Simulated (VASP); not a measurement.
Wanted: the native input for a VASP 6.6.1 run.

```
Task                   : relaxation of cell and atoms
Functional             : PBEsol
Potentials or basis    : VASP PAW PBE potentials, release 64 (Sn_d, Pt)
Cutoff                 : 600 eV
k mesh                 : 12 × 12 × 12
Occupations            : fermi-dirac, width 0.15 eV
Spin                   : no spin polarisation
Dipole correction      : no
Further INCAR settings : ALGO = Fast; EDIFF = 1e-07; IBRION = 2; EDIFFG = -0.001; NSW = 80; ISIF = 3
```

The structure of Sn2Pt lies in POSCAR:

```
Sn2Pt
1.0
    0.0000000000      3.2275884980      3.2275884980
    3.2275884980      0.0000000000      3.2275884980
    3.2275884980      3.2275884980      0.0000000000
Sn Pt
2 1
Direct
    0.2500000000      0.2500000000      0.2500000000
    0.7500000000      0.7500000000      0.7500000000
    0.0000000000      0.0000000000      0.0000000000
```

The cell isn't the ideal one: cell and atoms relaxed tightly for response.

The input as run:

INCAR

```
SYSTEM = Sn2Pt
PREC = Accurate ; ENCUT = 600
EDIFF = 1E-7 ; ISMEAR = -1
SIGMA = 0.15 ; LREAL = .False.
LASPH = .True. ; NELM = 100
ALGO = Fast ; ISIF = 3
LWAVE = .False. ; LCHARG = .False.
GGA = PS ; IBRION = 2
NSW = 80 ; EDIFFG = -0.001
```

KPOINTS

```
regular mesh
0
Gamma
  12 12 12
  0 0 0
```

Potentials or basis: VASP PAW PBE potentials, release 64 (Sn_d, Pt).

Run with:

```bash
$ cat potpaw_PBE.64/Sn_d/POTCAR potpaw_PBE.64/Pt/POTCAR > POTCAR
$ mpirun -np 1 vasp_std > vasp.out
```

It gave:

```
Relaxed volume                         : 22.43 Å³/atom
Relaxed cell                           : a = 4.566 Å, b = 4.566 Å, c = 4.566 Å, α = 60.00°, β = 60.00°, γ = 60.00°
Space group after relaxing (to 0.05 Å) : Fm-3m (No. 225)
Energy gained by relaxing              : 0.0 meV/atom
Ionic steps                            : 3
Pressure after relaxing                : 0.0 GPa
Band gap on the k mesh                 : none (metal or under the smearing width)
```

Caveat: the PAW data sets were made with another functional, which shifts forces and pressure a little.

Run time: 2.1 min on 1 thread of Intel(R) Xeon(R) 6975P-C (Granite Rapids), on a shared host, peak memory 0.3 GiB.
